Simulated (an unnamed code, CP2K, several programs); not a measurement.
Energy against volume for a 6-atom cell of RbOH (P2_1/m) from a materials database, at fixed shape and fractional coordinates, computed by several methods (PBE and r2SCAN, where shown, with plane waves in the unnamed code); the cell shown is that of r2SCAN. With free coordinates or axes held, a curve is too stiff, and on another method's shape its minimum isn't the method's own volume. It is monoclinic, P2_1/m (No. 11); a = 4.156 Å, b = 4.180 Å, c = 5.966 Å, β = 103.6° in the conventional setting, 16.79 Å³ an atom. Rb has 6 O at 2.79–3.30 Å and 1 H at 2.79 Å; H has 1 O at 0.96 Å and 1 Rb at 2.79 Å; O has 1 H at 0.96 Å and 6 Rb at 2.79–3.30 Å. (Simulation; spin polarisation is off.) Energies count from each curve's lowest point; fits are third-order Birch-Murnaghan.

```yaml
crystal:
  lattice:
    - [4.15638, 0.00000, 0.01568]
    - [0.00000, 4.18015, 0.00000]
    - [-1.42689, 0.00000, 5.79279]
  atoms:
    - { symbol: Rb, position: [0.17468, 0.25000, 0.28763] }
    - { symbol: Rb, position: [0.82532, 0.75000, 0.71237] }
    - { symbol: H, position: [0.47628, 0.25000, 0.91677] }
    - { symbol: H, position: [0.52372, 0.75000, 0.08323] }
    - { symbol: O, position: [0.32295, 0.25000, 0.76817] }
    - { symbol: O, position: [0.67705, 0.75000, 0.23183] }
```

PBE, on the shape of its own relaxed cell:

| V (Å³/atom) | E (meV/atom) |
| --- | --- |
| 17.280 | 7.85 |
| 17.831 | 1.87 |
| 18.383 | 0.00 |
| 18.934 | 1.65 |
| 19.486 | 6.31 |

V₀ = 18.39 Å³ an atom and B₀ = 34 GPa.

r2SCAN, on the shape of its own relaxed cell:
```csv
V (Å³/atom),E (meV/atom)
15.782,8.77
16.286,2.09
16.790,0.00
17.294,1.84
17.797,7.04
```
V₀ = 16.79 Å³ an atom and B₀ = 42 GPa.

PBE/DZVP (CP2K), on the shape of the cell shown:
```
V (Å³/atom)  E (meV/atom)
     14.775         74.96
     15.782         28.17
     16.790          5.32
     17.797          0.00
     18.805          7.58
```
V₀ = 17.66 Å³ an atom and B₀ = 37 GPa.

PBE/SZV (CP2K), on the shape of the cell shown:
```tsv
V (Å³/atom)	E (meV/atom)
14.775	228.83
15.782	130.96
16.790	65.39
17.797	23.66
18.805	0.00
```
The lowest point is an end point, so the minimum isn't bracketed.

light PBE (260 eV, its own mesh), on the shape of the cell shown:
```csv
V (Å³/atom),E (meV/atom)
15.447,18.01
16.118,5.85
16.790,1.79
17.461,3.64
18.133,0.00
18.805,11.35
```
The points scatter about a smooth fit, as a low cutoff and a light mesh can make them, so no fit is quoted.

Wall-clock times with 6 atoms in the input, where recorded: PBE single point in the unnamed code (11 runs), 0.54 to 4.2 s each; r2SCAN single point in the unnamed code (5 runs), 9.8 to 11 s each. They ran on 2 threads of Arm Neoverse V1. The hosts were shared, so the times are rough. The unnamed code was a development build.
